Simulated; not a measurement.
**Does relaxation matter for the field gradients of AlPO4?**

Start: a structure deposited in the COD, atoms as given.

Space group P3_121 (No. 152); a = 4.9410, c = 10.9500 Å, γ = 120.00°.

| site | Wyckoff | site symmetry | x | y | z |
| --- | --- | --- | --- | --- | --- |
| Al | 3a | .2. | 0.5000 | 0.0000 | 0.3333 |
| P | 3b | .2. | 0.5000 | 0.0000 | 0.8333 |
| O7 | 6c | 1 | 0.2750 | 0.4060 | 0.1180 |
| O13 | 6c | 1 | 0.2750 | 0.4060 | 0.6000 |

One atom of each set is listed.

Computed with an electronic-structure code: DFT, PBE, plane waves and PAW, scalar-relativistic, 420 eV cutoff, Γ-centred 5×5×2 k-points, Fermi–Dirac smearing 0.02 eV.

The largest force at the start is 8.7 eV/Å. Relaxing the ions at fixed cell moves them by 0.186 Å at most (atom 5, P) and 0.134 Å rms. End positions:

Al (0.4624, 0.0000, 0.3333)
P (0.4623, 0.0000, 0.8333)
O7 (0.2646, 0.4110, 0.1196)
O13 (0.2991, 0.4130, 0.6055)

```
site  moved (Å)                         first shell before                          first shell after  V_zz before (10²¹ V/m²)  η before
  Al      0.186                         4 O at 1.61–1.80 Å                         4 O at 1.75–1.76 Å                    -6.09      0.51
   P      0.186                         4 O at 1.46–1.73 Å                              4 O at 1.54 Å                    -6.31      0.70
  O7      0.069  1 Al at 1.61 Å, 1 P at 1.73 Å, angle 134°  1 P at 1.54 Å, 1 Al at 1.76 Å, angle 139°                    12.61      0.21
 O13      0.122  1 P at 1.46 Å, 1 Al at 1.80 Å, angle 141°  1 P at 1.54 Å, 1 Al at 1.75 Å, angle 140°                     9.14      0.26
```

Question: What are V_zz and η after the relaxation?

Answer: 

| site | V_zz after | η after | change of V_zz |
| --- | --- | --- | --- |
| Al | 1.01 | 0.37 | – |
| P | 0.44 | 0.89 | – |
| O7 | 10.57 | 0.16 | -2.04 |
| O13 | 10.63 | 0.22 | +1.49 |

The largest change of V_zz along a kept axis is on O7, from 12.61 to 10.57. The whole tensor moves most on P, by 6.24 along its most changed direction. In per cent, |V_zz| changes by -16 to +16 on O (all sites that start above 0.5, bar those whose gradient vanishes or changes sign or whose main axis turns by over 40°). On P, Al the largest principal value lies along another axis in the second run, so the two V_zz can't be compared directly. Forces this large mark an entry whose positions are poorly determined or wrongly transcribed.

Before: The database positions are far from the calculated equilibrium, so these values describe the entry as written and may be far from the real compound's.
After: The database positions were far from equilibrium, so the relaxed structure may not be the compound's real one.

Time and hardware: of two timed runs behind this (inputs of 18 atoms), the shorter took 40 s of wall time and the longer 2.8 min, on one thread of Intel Xeon Platinum 8488C (Sapphire Rapids). Launch command: `dft run input.yaml --threads 1 --pin off --max-ram 2560MiB --backend cpu --events-out ev --progress --plain --runs-dir out`. The hosts were shared, and the program was a development build.
